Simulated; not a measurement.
# Field gradients of K2BaCuN6O12 from run to run

Cell of run 1: a structure deposited in the COD.

```cif
data_K2BaCuN6O12
_symmetry_space_group_name_H-M 'Fmmm'
_symmetry_Int_Tables_number 69
_cell_length_a 10.6850
_cell_length_b 10.7280
_cell_length_c 11.2190
_cell_angle_alpha 90.000
_cell_angle_beta 90.000
_cell_angle_gamma 90.000
loop_
_atom_site_label
_atom_site_type_symbol
_atom_site_symmetry_multiplicity
_atom_site_Wyckoff_symbol
_atom_site_fract_x
_atom_site_fract_y
_atom_site_fract_z
K K 8 f 0.7500 0.7500 0.7500
Ba Ba 4 b 0.5000 0.5000 0.5000
Cu Cu 4 a 0.0000 0.0000 0.0000
N5 N 8 g 0.8092 0.5000 0.5000
N7 N 8 i 0.5000 0.5000 0.2060
N9 N 8 h 0.5000 0.1909 0.5000
O11 O 16 n 0.7495 0.5000 0.5940
O15 O 16 m 0.5000 0.5977 0.2643
O19 O 16 o 0.4018 0.2505 0.5000
```

One atom of each set is listed; the run and its k-mesh use a cell of 22 atoms with edges of 7.76, 7.75, 7.57 Å.

Relaxed positions (PBE, cell held):

K (0.7500, 0.7500, 0.7500)
Ba (0.5000, 0.5000, 0.5000)
Cu (0.0000, 0.0000, 0.0000)
N5 (0.8085, 0.5000, 0.5000)
N7 (0.5000, 0.5000, 0.2071)
N9 (0.5000, 0.1912, 0.5000)
O11 (0.7486, 0.5000, 0.5959)
O15 (0.5000, 0.6002, 0.2663)
O19 (0.3993, 0.2510, 0.5000)

All runs are DFT with the program (plane waves and PAW, scalar-relativistic unless spin–orbit coupling is named, Γ-centred meshes, Fermi–Dirac smearing where given) in this cell. Start moments of run 1 as typed (μB): 1 on each Cu, none on the rest.

Run 1: PBE, with a start moment, atoms as given; 420 eV, 4×4×4 k-points, smearing 0.02 eV.
Run 2: PBE, with a start moment, atoms relaxed; 420 eV, 4×4×4 k-points, smearing 0.02 eV.
Run 3: r2SCAN, with a start moment, at the relaxed atoms; 500 eV, 4×4×4 k-points, smearing 0.02 eV.
Run 4: PBE+U, with a start moment, at the relaxed atoms; 420 eV, 4×4×4 k-points, smearing 0.02 eV (U = 4.0 eV on Cu d).

```csv
run,Cu V_zz (η),O15 V_zz (η),O19 V_zz (η),absolute moment (μB)
1,-13.62 (0.00),-18.86 (0.52),-19.14 (0.57),1.1
```

The results of the other runs, out of order. V_zz in 10²¹ V/m²; 3 of the 9 sets of like atoms are followed.

| result | Cu V_zz (η) | O15 V_zz (η) | O19 V_zz (η) | absolute moment (μB) |
| --- | --- | --- | --- | --- |
| A | -15.13 (0.10) | -19.99 (0.56) | -20.3 (0.60) | 1.1 |
| B | -13.89 (0.04) | -19.16 (0.56) | -19.51 (0.59) | 1.1 |
| C | -13.32 (0.02) | -19.16 (0.56) | -19.42 (0.61) | 1.1 |

**Question.** Which result belongs to which run?

**Answer.** A is run 3, B is run 4, C is run 2. Taken one at a time, the functional (r2SCAN with its higher cutoff) moves the tensors on these sites by up to 1.81 (largest principal value of the change, on Cu), the positions of the atoms (as given or relaxed) by 1.16 (O19), the Hubbard term by 0.70 (Cu).

The magnetic order is the one that the run reached from its start moments, not necessarily the measured one. For runs 1, 2, 3, 4: All moments are parallel here, as the start or the cell imposes; many such compounds order antiparallel, where fields and spin densities carried over to other atoms largely cancel. In run 3 the program didn't check the stability of the electronic state in full, so a lower one may lie near. In runs 1, 2 the gap is small for the k-mesh or the smearing, and small gradients can still move by 0.1 × 10²¹ V/m² or more. In runs 1, 3 the atoms aren't at the calculated equilibrium (largest force 1.9, 0.57 eV/Å). The cell isn't the equilibrium one in run 1 (calculated pressure 6 GPa), and the entry's cell may itself be off.

Timing: 4 timed runs behind this (inputs of 22 atoms) needed 44 to 90 s of wall time each, on 4 threads of Arm Neoverse V1. Launch command: `dft run input.yaml --threads 4 --pin off --max-ram 8192MiB --backend cpu --events-out ev --progress --plain --runs-dir out`. The hosts were shared, so the times are rough. The program was a development build.
